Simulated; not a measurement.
TlCl:

```xyz
2
Lattice="3.8340 0.0000 0.0000 0.0000 3.8340 0.0000 0.0000 0.0000 3.8340" Properties=species:S:1:pos:R:3 pbc="T T T"
Tl    0.0000    0.0000    0.0000
Cl    1.9170    1.9170    1.9170
```

Base run:

| Item | Value |
| --- | --- |
| Program | unnamed code |
| Functional | PBE0 |
| Potentials or basis | all-electron PAW datasets made for the crystal |
| Cutoff | 270 eV (chosen from the basis error) |
| k mesh | 6 × 6 × 6 |
| Occupations | fermi-dirac, width 0.05 eV |
| Spin | no spin polarisation |

Its results: band gap on the k mesh 3.48 eV, direct; pressure 0.9 GPa.

Question: The run is repeated on the same cell with these changes: functional from PBE0 to PBE; cutoff from 270 eV (chosen from the basis error) to 240 eV (chosen from the basis error). What comes out?

Answer: Band gap on the k mesh 2.07 eV, direct; pressure 1.3 GPa.

PBE0 gives the wider gap, since exact exchange removes part of the self-interaction.

Caveats: spin-orbit coupling is left out, which as a rule narrows the gap of such compounds by several tenths of an eV.

A k mesh can miss the band edges.

The runs don't all hold the same shells in valence.

Time and hardware: one of the runs behind this, the PBE single point (2 atoms in its input), took 2.8 s (wall time) on one thread of Intel Xeon 6975P-C (Granite Rapids), with a peak memory of 0.4 GiB. The host was shared with other jobs. The program was a development build.
